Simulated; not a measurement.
**LaAg under changes of volume**

One of the cells (27.684 Å³/atom); the others are scaled copies at fixed shape and fractional positions:

```
La Ag
1.0
     3.80799    0.00000    0.00000
     0.00000    3.80799    0.00000
     0.00000    0.00000    3.81828
La Ag
1 1
Direct
  0.50000 0.50000 0.50000
  0.00000 0.00000 0.00000
```

The cell comes from a database or a generator and needn't be the stable form of this composition.

- Program: an electronic-structure code
- Functional: PBE
- Potentials or basis: built-in PAW
- Cutoff: 420 eV (not typed: the program's choice for these potentials)
- k mesh: 7 × 7 × 7
- Occupations: fermi-dirac, width 0.05 eV
- Spin: no spin polarisation

```tsv
volume (Å³/atom)	energy over the lowest point (meV/atom)	pressure (GPa)
26.023	26.93	4.5
26.577	13.82	3.1
27.130	5.26	1.9
27.684	0.80	0.8
28.238	0.00	-0.2
28.791	?	?
29.345	7.97	-2.0
```

Problem. What does the run at 28.791 Å³/atom give?

Solution. Energy over the lowest point 2.50 meV/atom; pressure -1.1 GPa.

Worked out: A Birch-Murnaghan fit of order 3 (a polynomial in V^(-2/3)) to the other rows has its minimum at 28.09 Å³/atom with B0 = V·E''(V) = 50 GPa and B' = 4.4 at fixed shape and positions, which overstates the stiffness. It gives 2.50 meV/atom at 28.791 Å³/atom, against the run's 2.50, and -dE/dV = -1.2 GPa, against -1.1.

Energies are extrapolated to zero smearing.

Run times: 7 timed runs behind this (PBE single point; inputs of 2 atoms) needed 1.7 to 3.7 s of wall time each (median 2.1 s), on 2 threads of Intel Xeon at 2.7 GHz. Launch command: `dft run input.yaml --threads 2 --pin off --max-ram 5120MiB --backend cpu --events-out ev --progress --plain --runs-dir out`. The hosts were shared, so the times are rough. The program was a development build.
